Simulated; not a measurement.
17O NMR of the central transition in SO2

Cell: a COD entry, ions relaxed with PBE at fixed cell.

Space group Aea2 (No. 41); a = 6.0700, b = 5.9400, c = 6.1400 Å.

```
site  Wyckoff  site symmetry       x       y       z
   S       4a            ..2  0.0000  0.0000  0.9958
   O       8b              1  0.1398  0.6523  0.6201
```

One atom of each set is listed; the run and its k-mesh use a cell of 6 atoms with edges of 6.07, 4.27, 4.27 Å.

All values are calculated (DFT, PBE, plane waves and PAW, scalar-relativistic, 420 eV cutoff, Γ-centred 6×8×8 k-points, Fermi–Dirac smearing 0.01 eV), not measured.

17O has I = 5/2 and Q = -25.58 mb (Pyykkö 2018); at 16.4 T its Larmor frequency is ν₀ = 94.7 MHz. Only the quadrupole interaction is simulated: positions count from each site's isotropic chemical shift, and J coupling is left out, as are shift anisotropy and dipolar coupling, which fast spinning averages.

(1) What does the 17O spectrum (fast magic-angle spinning) show for each site?

## Answers

(1) 

| site | first shell | C_Q (MHz) | η | P_Q (MHz) | δ_QIS (ppm) | breadth (kHz) |
| --- | --- | --- | --- | --- | --- | --- |
| O | 1 S at 1.46 Å | 6.76 | 0.06 | 6.76 | -30.6 | 6.33 |

δ_QIS = −(ν_Q²/30ν₀²)[I(I+1) − 3/4](1 + η²/3) × 10⁶ ppm with ν_Q = 3|C_Q|/[2I(2I−1)]; it falls as 1/B₀² in ppm, and the breadth as 1/B₀ in kHz.

Time and hardware: the run behind this (6 atoms in its input) took 2.2 min of wall time on one thread of Arm Neoverse V1, with a peak memory of 0.47 GiB. Command: `dft run input.yaml --threads 1 --pin off --max-ram 3072MiB --backend cpu --events-out ev --progress --plain --runs-dir out`. The host was shared with other jobs. The program was a development build.
